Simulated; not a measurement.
Crystal: SnS2.

```xyz
6
Lattice="3.6758 0.0000 0.0000 -1.8379 3.1834 0.0000 0.0000 0.0000 12.3389" Properties=species:S:1:pos:R:3 pbc="T T T"
Sn    1.7836    1.0291    1.5493
Sn   -0.0086    2.1064    7.6864
S    -0.0093   -0.0540    6.2872
S     0.0110   -0.0572    0.0567
S     0.0236    2.1202    3.0010
S     1.8452    1.0802    9.1973
```

The cell comes from a database or a generator and needn't be the stable form of this composition.

The cell isn't the ideal one: atoms moved at random, drawn with an rms of 0.05 Å.

A run of the program on this cell left the log below. Logs are shortened: lines on timing, memory, paths and dates and some standing lists are left out, and cuts for length are marked.

```text
Warning: RAYON_NUM_THREADS=2 ignored (pool sized by the plan → 2); use --threads N
Engine: dft, x86_64-unknown-linux-gnu
Pseudopotentials: kind: paw
Pseudopotential: Sn, paw, valence charge 14, recommended cutoff 420 eV (normal), Sn.paw
Pseudopotential: S, paw, valence charge 6, recommended cutoff 420 eV (normal), S.paw
Functional definition: PBE
  parameter kappa = 0.804
  parameter beta = 0.06672455060314922
  exchange = pbe_x(kappa = kappa, mu = beta*pi^2/3)
  correlation = pbe_c(beta = beta)
Crystal: 6 atoms, lattice volume = 144.386 Å³
Basis set: ecut = 420 eV, 2837 PW (Γ), exchange–correlation on 50×50×180 points (8 copies of the dense FFT grid, shifted against one another)
Bands: 32, of which v1, the nominal top of the filled ones, is band 26 counted from 1 (25 counted from 0)
Symmetry: 1 space group operations
Space group: P1 (ITA 1), of the structure as read, at distance tolerance 5.2e-5 Å
k-points: 98 of 192 (time reversal used)
Non-local potential: Sn, projectors of the file, l = 0: 2, l = 1: 2, l = 2: 2, l = 3: 2
Non-local potential: S, projectors of the file, l = 0: 2, l = 1: 2, l = 2: 2
PAW form: soft (Blöchl's): semilocal exchange-correlation on the pseudo side does not see the compensation charge
PAW one-centre angular grid: Sn, 590 points (default); XC on 64 Gauss nodes
PAW one-centre angular grid: S, 110 points (default); XC on 64 Gauss nodes
Initial density: superposition of atomic densities (neutral atoms: chi_scale 0, normalization atom), corrected by the library's trained network
Initial wavefunctions: pseudopotential atomic-orbital guess
Functional: x = pbe(κ = 0.804, μ = 0.2195149727645171), c = pbe(β = 0.06672455060314922)
SCF iter   1: F=—  HF=-15658.853516 eV  |F-HF|=—  |Δ(HF+E_count)|=         —  Δρ=1.19e-3  dr2=1.99e-3  ethr=1.77e-3  ⟨swp⟩=7.0  Hψ=14645  notcnv=0
preconditioner: auto → Resta (q_TF=auto, 2.301 Å⁻¹)  ε∞=3.1  [insulator: Δε(μ)=1.359 eV  Ē_g=15.518 eV  σ=0.050 eV  W_gap=1.00  n_scr=38 (ndim 8)  ℏωp=22.3 eV  f_vac=0.051  D(μ)=0.00/eV (n_scr^D=0)  ε∞_Penn≈3.1]
SCF iter   2: F=—  HF=-15658.852648 eV  |F-HF|=—  |Δ(HF+E_count)|=   8.68e-4  Δρ=6.73e-4  dr2=6.54e-4  ethr=3.82e-6  ⟨swp⟩=2.0  Hψ=6472  notcnv=0
SCF iter   3: F=—  HF=-15658.852763 eV  |F-HF|=—  |Δ(HF+E_count)|=   1.15e-4  Δρ=3.34e-4  dr2=2.23e-4  ethr=1.26e-6  ⟨swp⟩=2.0  Hψ=5549  notcnv=0
SCF iter   4: F=—  HF=-15658.852862 eV  |F-HF|=—  |Δ(HF+E_count)|=   9.92e-5  Δρ=1.46e-4  dr2=4.28e-5  ethr=4.29e-7  ⟨swp⟩=2.1  Hψ=5429  notcnv=0
SCF iter   5: F=—  HF=-15658.852912 eV  |F-HF|=—  |Δ(HF+E_count)|=   4.93e-5  Δρ=7.11e-5  dr2=5.07e-6  ethr=8.22e-8  ⟨swp⟩=2.0  Hψ=5361  notcnv=0
SCF iter   6: F=—  HF=-15658.852911 eV  |F-HF|=—  |Δ(HF+E_count)|=   6.61e-7  Δρ=1.10e-5  dr2=3.01e-7  ethr=9.75e-9  ⟨swp⟩=2.0  Hψ=5549  notcnv=0
SCF iter   7: F=-15658.852911 eV  HF=-15658.852911 eV  |F-HF|=1.19e-8  |Δ(HF+E_count)|=   3.47e-8  Δρ=5.31e-6  dr2=4.88e-8  ethr=1.92e-10  ⟨swp⟩=9.1  Hψ=12827  notcnv=0
SCF 1 converged in 7 iterations: F = -15658.852911 eV  dr2 = 4.88e-8
  greatest PAW one-centre occupation: 0.993 electrons in one spin orbital (limit 2), on the Sn atom at site 1 (counted from 0), in its partial waves of l = 2
SCF converged after 7 iterations
Free energy (F): -15658.852911 eV
Harris-Foulkes:  -15658.852911 eV  (|F-HF|=1.19e-8)
Internal energy: -15658.852911 eV  (E = F + TS)
E sigma→0 (E₀):  -15658.852911 eV
Entropy (-TS):   -0.000000 eV (-0.000 meV/atom)
Fermi energy:    6.370536 eV
--- Per-component energies (eV) ---
  E_band       = -277.142893
  E_kinetic    = 801.179747
  E_local      = -3501.478868  (includes V_loc(G=0)·N_el)
  E_nonlocal   = 54.006435
  E_hartree    = 1828.295213
  E_xc         = -1149.341516
  E_vxc        = -537.378669  (∫ρ·V_xc dr)
  E_paw        = -10686.611029  (= ΣΔE_a)
  E_vpaw       = -750.071935  (= ΣTr[D̂ρ^β])
  E_aug_tail   = 0.000006  (compensation charges beyond the density's cutoff)
  E_ewald      = -3004.902899
  E_smearing   = -0.000000  (= −TS)
  E_closure    = 0.000000  (closes the sum)
  Σ components = -15658.852911   (vs F -15658.852911, Δ=0.00e0)
--- Forces (eV/Å), atoms counted from 1 ---
  atom   1  Sn     0.41460378     0.01790964    -0.41156408
  atom   2  Sn     0.04383351    -0.05614383     1.03635036
  atom   3  S      0.01474053     0.20442346    -0.84282946
  atom   4  S     -0.16443556     0.09320238     0.06405395
  atom   5  S     -0.25360722    -0.10837518     0.35686136
  atom   6  S     -0.05513943    -0.15101456    -0.20289728
  max |Σ_I F_I| component: 2.51e-5 eV/Å
--- Stress (GPa, compression-positive) ---
        2.247191      -0.046792      -0.225703
       -0.046792       2.125379      -0.841417
       -0.225703      -0.841417       2.366014
  P = ⅓ Tr σ = 2.2462 GPa (22.462 kbar)
--- Band table (eV; the first three rows and the last of 98) ---
  k-point 0: bands = ["-15.2233", "-15.2217", "-15.2011", "-15.1999", "-15.1812", "-15.1589", "-15.1548", "-15.1547", "-15.1353", "-15.1340", "-7.9826", "-7.8391", "-6.1907", "-5.9779", "0.3699", "1.0762", "4.1016", "4.7681", "4.9052", "4.9684", "5.1243", "5.4166", "5.4876", "5.5213", "5.5387", "5.5843", "7.5809", "8.5102", "9.3505", "9.4128", "10.8192", "10.9072"]
  k-point 1: bands = ["-15.2233", "-15.2217", "-15.2011", "-15.1999", "-15.1812", "-15.1589", "-15.1548", "-15.1547", "-15.1353", "-15.1340", "-7.9718", "-7.8529", "-6.1406", "-6.0268", "0.5210", "0.8696", "4.4383", "4.7685", "4.9083", "4.9634", "5.1130", "5.1403", "5.4306", "5.4945", "5.5177", "5.5719", "7.8894", "8.3355", "9.3485", "9.4079", "10.8228", "10.9124"]
  k-point 2: bands = ["-15.2310", "-15.2151", "-15.2101", "-15.1918", "-15.1745", "-15.1605", "-15.1538", "-15.1530", "-15.1389", "-15.1345", "-7.8123", "-7.6700", "-6.0660", "-5.8618", "0.3788", "0.9287", "3.7628", "3.9912", "4.2741", "4.4092", "4.6814", "4.8228", "4.9272", "5.5065", "5.5489", "5.6172", "8.2976", "8.6360", "10.0455", "10.0850", "10.8396", "11.2439"]
  k-point 97: bands = ["-15.3007", "-15.2744", "-15.1920", "-15.1904", "-15.1698", "-15.1682", "-15.1277", "-15.1180", "-15.1083", "-15.1004", "-6.1681", "-6.0312", "-5.4949", "-5.4045", "-1.2454", "-1.1040", "1.2228", "1.2959", "3.1894", "3.3070", "3.4773", "3.6298", "4.9190", "5.1691", "5.2500", "5.3554", "7.1179", "7.2929", "10.1982", "10.3824", "11.6395", "11.8142"]
```

Task: What input gives this log?

Result: Single point with PBE, no spin polarisation. The files as run (others can give the same):

input.yaml
```yaml
crystal:
  lattice:
    - [3.6758468805, 0.0, 0.0]
    - [-1.8379234402, 3.1833767789, 0.0]
    - [0.0, 0.0, 12.33894862]
  atoms:
    - { symbol: Sn, position: [0.646863, 0.323287, 0.125564] }
    - { symbol: Sn, position: [0.328499, 0.661702, 0.622934] }
    - { symbol: S, position: [-0.011014, -0.016966, 0.509544] }
    - { symbol: S, position: [-0.005992, -0.017962, 0.004597] }
    - { symbol: S, position: [0.339431, 0.666038, 0.243213] }
    - { symbol: S, position: [0.671655, 0.339334, 0.745385] }
hamiltonian:
  xc: pbe
  pseudopotentials: { kind: paw }
kpoints:
  mp_grid: { grid: [8, 8, 3] }
scf:
  occupations: { method: fermi_dirac, width: 0.05 }
output:
  forces: true
  stress: true
  eigenvalues: true
```

Potentials or basis: built-in PAW.
Run with:
```sh
$ dft run input.yaml --threads 2 --pin off --max-ram 5120MiB --backend cpu --events-out ev --progress --plain --runs-dir out
```

Caveat: odd divisions of the mesh miss points on the zone boundary, where band edges often lie, so the gap on the mesh can be too wide; spin-orbit coupling is left out, which moves the levels of the heavy elements.

Time and hardware: the PBE single point behind this (6 atoms in its input) took 14 s of wall time on 2 threads of AMD EPYC 7R43 (Zen 3), with a peak memory of 0.64 GiB. The host was shared, and the program was a development build.
